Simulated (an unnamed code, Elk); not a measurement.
**Band structure of EuN**

```yaml
crystal:
  lattice:
    - [0.00000, 2.53470, 2.53470]
    - [2.53470, 0.00000, 2.53470]
    - [2.53470, 2.53470, 0.00000]
  atoms:
    - { symbol: Eu, position: [0.00000, 0.00000, 0.00000] }
    - { symbol: N, position: [0.50000, 0.50000, 0.50000] }
```

Atoms are numbered in the order listed.

The cell is the one relaxed in the Materials Project (mp-20340), not relaxed further here; entries there can be hypothetical.

Semilocal functionals without a Hubbard term describe localised f shells poorly; where the shell is localised, the real material differs.

Runs of this kind can end on a higher state of the open shell or of the magnetic order, so this needn't be the ground state of the method.

No spin–orbit coupling, which matters for the heavy atoms here.

Level of theory: DFT, PBE, all-electron APW+lo, Dirac cores, scalar-relativistic bands (Elk 11.2.3 with local patches).

Sampling and basis: a Γ-centred 10×10×10 k mesh, Fermi–Dirac smearing of 0.0272 eV, R·Kmax = 8 on the mean sphere radius, lmax = 10, spin-polarised from start moments Eu1 up, N2 down, ending with a cell moment of 6.00 μB; the unnamed code's LAPW agrees with Elk's plain run of this crystal in finding no gap and within 0.2 μB a magnetic atom in the moment (where the two part, Elk's levels and gaps are left out).

Points in fractions of the reciprocal vectors of this cell: Γ (0, 0, 0), X (0.5, 0, 0.5), U (0.625, 0.25, 0.625), K (0.375, 0.375, 0.75), L (0.5, 0.5, 0.5), W (0.5, 0.25, 0.75). The path joins them by straight lines in the order Γ–X–U–K–Γ–L–W–X; legs that retrace an earlier one aren't tabulated. Energies are in eV from the Fermi level.

Q: Is there a gap?

A: none: bands cross the Fermi level, a metal.

Q: List the levels between -20 and 10 eV at the symmetry points.

A: 
Γ spin-up: -18.56 (×3), -12.19, -1.19 (×3), -0.56, -0.29 (×2), -0.29, 1.43 (×3), 3.41 (×3), 3.82, 5.56 (×2)
Γ spin-down: -16.38 (×3), -12.63, -0.44 (×3), 3.72, 4.30, 4.31 (×3), 4.35 (×2), 4.36, 4.62 (×2), 4.63, 6.53 (×2)
X spin-up: -19.50, -18.93 (×2), -11.90, -1.02 (×2), -0.58, -0.47, -0.37 (×2), -0.36, -0.30, 0.47, 1.00 (×2), 7.20, 7.46, 8.54 (×2)
X spin-down: -17.53, -16.83 (×2), -12.46, -0.63, -0.39 (×2), 1.25, 3.98, 4.04, 4.12 (×2), 4.28, 4.53, 4.54, 7.91, 8.57, 9.90 (×2)
U spin-up: -19.35, -19.25, -18.83, -11.42, -1.74, -1.22, -0.79, -0.47, -0.36, -0.36, -0.34, -0.32, -0.27, 0.19, 2.90, 6.56, 7.60, 7.94, 9.31
U spin-down: -17.34, -17.33, -16.71, -11.83, -1.66, -1.12, -0.78, 2.80, 3.90, 4.01, 4.10, 4.13, 4.28, 4.36, 4.77, 7.40, 8.75, 8.89
K spin-up: -19.35, -19.25, -18.83, -11.42, -1.74, -1.22, -0.79, -0.47, -0.36 (×2), -0.34, -0.32, -0.27, 0.19, 2.90, 6.56, 7.60, 7.94, 9.31
K spin-down: -17.34, -17.33, -16.71, -11.83, -1.66, -1.12, -0.78, 2.80, 3.90, 4.01, 4.11, 4.13, 4.28, 4.36, 4.76, 7.41, 8.75, 8.89
L spin-up: -19.82, -18.66 (×2), -10.53, -3.41, -1.75 (×2), -0.49, -0.48, -0.46, -0.30 (×2), -0.28, -0.26, 5.76, 6.73 (×2), 7.43
L spin-down: -18.11, -16.49 (×2), -10.74, -3.35, -1.97 (×2), 3.75, 3.95, 3.96, 4.17, 4.18, 4.27, 4.36, 6.14, 7.73 (×2), 8.46
W spin-up: -19.22 (×2), -19.04, -11.39, -1.90, -0.92 (×2), -0.41 (×2), -0.30, -0.29 (×2), -0.28, -0.06, 4.37 (×2), 7.54, 8.56, 9.47
W spin-down: -17.19 (×2), -17.08, -11.77, -1.94, -0.81 (×2), 3.50 (×2), 4.07, 4.08, 4.17, 4.28, 4.29, 5.53 (×2), 8.41, 9.93

Wall times with 2 atoms in the input: unnamed code, 52 s, on one thread (processor not recorded). The unnamed code was a development build.
